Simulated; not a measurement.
The cell is the one relaxed in the Materials Project (mp-12110), not relaxed further here; entries there can be hypothetical.

An input for TaRu and the output that it gave: DFT, r2SCAN, all-electron LAPW, scalar-relativistic.

Command: `dft run input.yaml --threads 1 --pin off --max-ram 2048MiB --backend cpu --events-out ev --progress --plain --runs-dir out` The run took about 48 s on 1 thread of a shared machine.

```yaml
crystal:
  lattice:
    - [3.178842, 0.0, 0.0]
    - [0.0, 3.178842, 0.0]
    - [0.0, 0.0, 3.178842]
  atoms:
    - { symbol: Ta, position: [0.5, 0.5, 0.5] }
    - { symbol: Ru, position: [0.0, 0.0, 0.0] }
kpoints:
  mp_grid: { grid: [11, 11, 11] }
  band_path:
    path:
      - [0.0, 0.0, 0.0]
      - [0.0, 0.5, 0.0]
      - [0.5, 0.5, 0.0]
      - [0.0, 0.0, 0.0]
      - [0.5, 0.5, 0.5]
      - [0.0, 0.5, 0.0]
      - [0.5, 0.5, 0.5]
      - [0.5, 0.5, 0.0]
    npoints: 8
scf:
  occupations: { method: fermi_dirac, width: 0.03 }
hamiltonian:
  xc: r2scan
  pseudopotentials: { kind: all_electron, lapw: { basis_error: 0.001 } }
output:
  forces: true
  stress: true
  eigenvalues: true
  populations: true
  dos: { projected: true, de: 0.2, e_range: [-14, 8] }
```

The log:

```
Ta: projections on atomic orbitals take those of the free atom 1s2 2s2 2p6 3s2 3p6 3d10 4s2 4p6 4d10 4f14 5s2 5p6 5d3 6s2, of charge +0.00 (hamiltonian.pseudopotentials.projection_atoms)
Ru: projections on atomic orbitals take those of the free atom 1s2 2s2 2p6 3s2 3p6 3d10 4s2 4p6 4d7 5s1, of charge +0.00 (hamiltonian.pseudopotentials.projection_atoms)
LAPW: plane waves up to 8.457 Å⁻¹, error target 1.0e-3 eV per atom; small_component_spin mean_spin; Ru in spheres of 1.344 Å, 26 of its electrons in bands, Dirac shells []; Ta in spheres of 1.409 Å, 43 of its electrons in bands, Dirac shells []
Engine: dft
Pseudopotentials: kind: all_electron
Pseudopotential: Ta, LAPW, valence charge 43, Koelling and Harmon's equation, gaussian nucleus
Pseudopotential: Ru, LAPW, valence charge 26, Koelling and Harmon's equation, gaussian nucleus
Functional definition: r2SCAN
  parameter k0 = 0.174
  parameter k1 = 0.065
  parameter a1 = 4.9479
  exchange = r2scan_x(k0 = k0, k1 = k1, a1 = a1)
  correlation = r2scan_c
Crystal: 2 atoms, lattice volume = 32.122 Å³
Basis set: ecut = 272.47420252026126 eV, 341 PW (Γ), exchange–correlation at level 3
Bands: 42, of which v1, the nominal top of the filled ones, is band 35 counted from 1 (34 counted from 0)
Symmetry: 48 space group operations
Space group: Pm-3m (ITA 221), of the structure as read, at distance tolerance 3.2e-5 Å
k-points: 56 of 1331
Non-local potential: Ta, projectors of the file, none
Non-local potential: Ru, projectors of the file, none
Initial density: superposition of atomic densities (chi_scale 0.1, normalization cell, long waves kept (reshape's long-wave potential 0.00 eV rms))
Initial wavefunctions: plane waves of lowest kinetic energy (no species holds an atomic orbital)
Functional: x = r2scan, c = r2scan; τ floored in thin density (d = 2e-4 eV/Å³)
iter 1 solved again at ethr=1.61e-3 eV; its pass at ethr=1.00e-1 eV (dr2=1.11e0 eV) is discarded
SCF iter   1: F=—  HF=-547929.840078 eV  |F-HF|=—  |Δ(HF+E_count)|=         —  Δρ=5.59e-2  dr2=1.11e0  dr2_τ=2.59e0  ethr=1.61e-3  ⟨swp⟩=2.0  Hψ=14416  notcnv=0
preconditioner: auto → Kerker (q_TF=auto, 3.099 Å⁻¹)  [metal: Δε(μ)=0.065 eV  Ē_g=21.809 eV  σ=0.030 eV  W_gap=0.44  n_scr=18 (ndim 8)  ℏωp=37.6 eV  f_vac=0.000  D(μ)=2.12/eV (n_scr^D=26)]
SCF iter   2: F=—  HF=-547930.678602 eV  |F-HF|=—  |Δ(HF+E_count)|=   8.39e-1  Δρ=8.68e-2  dr2=4.63e0  dr2_τ=1.44e1  ethr=1.61e-3  ⟨swp⟩=2.3  Hψ=7160  notcnv=0  recentre
SCF iter   3: F=—  HF=-547929.194850 eV  |F-HF|=—  |Δ(HF+E_count)|=    1.48e0  Δρ=2.21e-2  dr2=1.13e-1  dr2_τ=1.07e-2  ethr=1.61e-3  ⟨swp⟩=2.0  Hψ=6608  notcnv=0
SCF iter   4: F=—  HF=-547929.178267 eV  |F-HF|=—  |Δ(HF+E_count)|=         —  Δρ=7.54e-3  dr2=1.64e-2  dr2_τ=2.93e-1  ethr=1.64e-4  ⟨swp⟩=2.2  Hψ=7347  notcnv=0
the basis was enlarged: its passes take 2.6 MiB over the memory plan, 1 of 1 planned eigensolver slots
SCF iter   5: F=—  HF=-547929.178357 eV  |F-HF|=—  |Δ(HF+E_count)|=   9.03e-5  Δρ=5.92e-3  dr2=1.03e-2  dr2_τ=8.47e-2  ethr=2.38e-5  ⟨swp⟩=2.0  Hψ=6961  notcnv=0
SCF iter   6: F=—  HF=-547929.186638 eV  |F-HF|=—  |Δ(HF+E_count)|=   8.28e-3  Δρ=5.25e-3  dr2=1.69e-2  dr2_τ=5.55e-2  ethr=1.50e-5  ⟨swp⟩=2.3  Hψ=7295  notcnv=0
SCF iter   7: F=—  HF=-547929.183110 eV  |F-HF|=—  |Δ(HF+E_count)|=   3.53e-3  Δρ=3.17e-3  dr2=6.24e-3  dr2_τ=9.80e-3  ethr=1.50e-5  ⟨swp⟩=2.0  Hψ=6515  notcnv=0
iter 8 solved again at ethr=4.62e-7 eV; its pass at ethr=9.04e-6 eV (dr2=3.19e-4 eV) is discarded
SCF iter   8: F=—  HF=-547929.182109 eV  |F-HF|=—  |Δ(HF+E_count)|=   1.00e-3  Δρ=7.54e-4  dr2=3.19e-4  dr2_τ=4.17e-4  ethr=4.62e-7  ⟨swp⟩=2.0  Hψ=11573  notcnv=0
SCF iter   9: F=—  HF=-547929.182075 eV  |F-HF|=—  |Δ(HF+E_count)|=   3.47e-5  Δρ=3.36e-4  dr2=6.11e-5  dr2_τ=5.02e-5  ethr=4.62e-7  ⟨swp⟩=2.0  Hψ=6943  notcnv=0
SCF iter  10: F=—  HF=-547929.182071 eV  |F-HF|=—  |Δ(HF+E_count)|=   3.59e-6  Δρ=4.02e-5  dr2=5.30e-7  dr2_τ=7.34e-7  ethr=8.86e-8  ⟨swp⟩=2.0  Hψ=6943  notcnv=0
SCF iter  11: F=—  HF=-547929.182071 eV  |F-HF|=—  |Δ(HF+E_count)|=   2.78e-7  Δρ=2.34e-5  dr2=3.22e-7  dr2_τ=5.44e-7  ethr=7.68e-10  ⟨swp⟩=3.0  Hψ=7026  notcnv=0
SCF iter  12: F=—  HF=-547929.182071 eV  |F-HF|=—  |Δ(HF+E_count)|=   2.64e-8  Δρ=8.31e-6  dr2=2.66e-8  dr2_τ=5.80e-8  ethr=4.66e-10  ⟨swp⟩=2.0  Hψ=6943  notcnv=0
SCF iter  13: F=-547929.182071 eV  HF=-547929.182071 eV  |F-HF|=5.70e-9  |Δ(HF+E_count)|=   8.15e-9  Δρ=3.03e-6  dr2=4.93e-9  dr2_τ=4.93e-8  ethr=3.86e-11  ⟨swp⟩=2.0  Hψ=6943  notcnv=0
SCF 1 converged in 13 iterations: F = -547929.182071 eV  dr2 = 4.93e-9
NSCF: frozen V_eff on 57 k-points
SCF converged after 13 iterations
Free energy (F): -547929.182071 eV
Harris-Foulkes:  -547929.182071 eV  (|F-HF|=5.70e-9)
Internal energy: -547929.171078 eV  (E = F + TS)
E sigma→0 (E₀):  -547929.176575 eV
Entropy (-TS):   -0.010993 eV (-5.497 meV/atom)
Fermi energy:    25.698814 eV
--- Per-component energies (eV) ---
  E_band       = -6719.255688
  E_kinetic    = 602144.653695
  E_xc         = -12331.336547
  E_electrostatic = -1137742.488226  (all electrons and nuclei)
  E_smearing   = -0.010993  (= −TS)
  E_closure    = 0.000000  (closes the sum)
  Σ components = -547929.182071   (vs F -547929.182071, Δ=0.00e0)
  Basis errors (estimates in eV, not in F): energy 3.5e-4 per atom: plane waves 3.0e-4 (1.4e-4 summed), levels above the bands 3.9e-142, relativity 9.2e-7, radial functions 4.8e-5, core shells 1.2e-6; eigenvalues (radial functions only) 3.6e-6; not estimated: angular momenta, meshes, grids; target (lapw.basis_error) 1.0e-3; muffin-tin radii Ru 1.344 Å, Ta 1.409 Å
--- Forces (eV/Å), atoms counted from 1 ---
  atom   1  Ta    -0.00000000     0.00000000     0.00000000
  atom   2  Ru    -0.00000000     0.00000000     0.00000000
  max |Σ_I F_I| component: 1.34e-29 eV/Å
--- Stress (GPa, compression-positive) ---
       -5.773784       0.000000       0.000000
        0.000000      -5.773784       0.000000
        0.000000       0.000000      -5.773784
  P = ⅓ Tr σ = -5.7738 GPa (-57.738 kbar)
--- Band table (eV; the first three rows and the last of 56) ---
  k-point 0: bands = ["-377.8524", "-377.8524", "-377.8524", "-247.3878", "-247.3878", "-247.3773", "-247.3773", "-247.3773", "-195.9655", "-195.9655", "-195.9595", "-195.9595", "-195.9595", "-49.7994", "-44.9745", "-18.9912", "-18.9912", "-18.9912", "-10.6452", "-10.6452", "-10.6452", "4.6589", "4.6589", "4.6589", "4.6679", "4.6679", "4.6679", "4.6684", "16.3244", "19.4782", "19.4782", "23.0951", "23.0951", "23.0951", "26.7263", "26.7263", "29.7981", "29.7981", "29.7981", "33.8988", "33.8988", "33.8988"]
  k-point 1: bands = ["-377.8524", "-377.8524", "-377.8524", "-247.3878", "-247.3878", "-247.3773", "-247.3773", "-247.3773", "-195.9655", "-195.9655", "-195.9595", "-195.9595", "-195.9595", "-49.7986", "-44.9737", "-18.9993", "-18.9896", "-18.9896", "-10.6734", "-10.6452", "-10.6452", "4.6584", "4.6595", "4.6595", "4.6661", "4.6680", "4.6681", "4.6681", "16.5155", "19.5749", "19.6205", "23.0754", "23.0754", "23.1558", "26.5039", "26.8019", "29.1827", "29.1827", "29.6706", "33.3124", "34.7166", "34.7166"]
  k-point 2: bands = ["-377.8524", "-377.8524", "-377.8524", "-247.3878", "-247.3878", "-247.3773", "-247.3773", "-247.3773", "-195.9655", "-195.9655", "-195.9595", "-195.9595", "-195.9595", "-49.7964", "-44.9717", "-19.0211", "-18.9852", "-18.9852", "-10.7483", "-10.6453", "-10.6453", "4.6569", "4.6606", "4.6606", "4.6614", "4.6669", "4.6692", "4.6692", "17.0662", "19.8610", "20.0038", "23.0321", "23.0321", "23.3286", "25.8960", "26.9867", "28.0435", "28.0435", "29.3231", "32.0284", "36.4570", "36.4570"]
  k-point 55: bands = ["-377.8524", "-377.8524", "-377.8524", "-247.3878", "-247.3878", "-247.3773", "-247.3773", "-247.3773", "-195.9655", "-195.9655", "-195.9595", "-195.9595", "-195.9595", "-49.7745", "-44.9371", "-19.0742", "-19.0729", "-19.0729", "-10.9212", "-10.9212", "-10.9181", "4.6571", "4.6571", "4.6571", "4.6589", "4.6719", "4.6719", "4.6720", "21.3279", "21.5243", "21.5243", "22.5319", "22.5319", "22.5640", "25.4574", "25.4574", "29.9007", "29.9007", "33.3315", "33.6662", "35.3253", "35.3253"]
--- Löwdin populations: 2 sites ---
  site symbol       q [e]
     0     Ta     72.6680
     1     Ru     44.0995
  spilling = 0.001987 (of n_electrons = 117.000000)
```

Spin polarisation is left out, and whether a magnetic state lies lower isn't shown here.
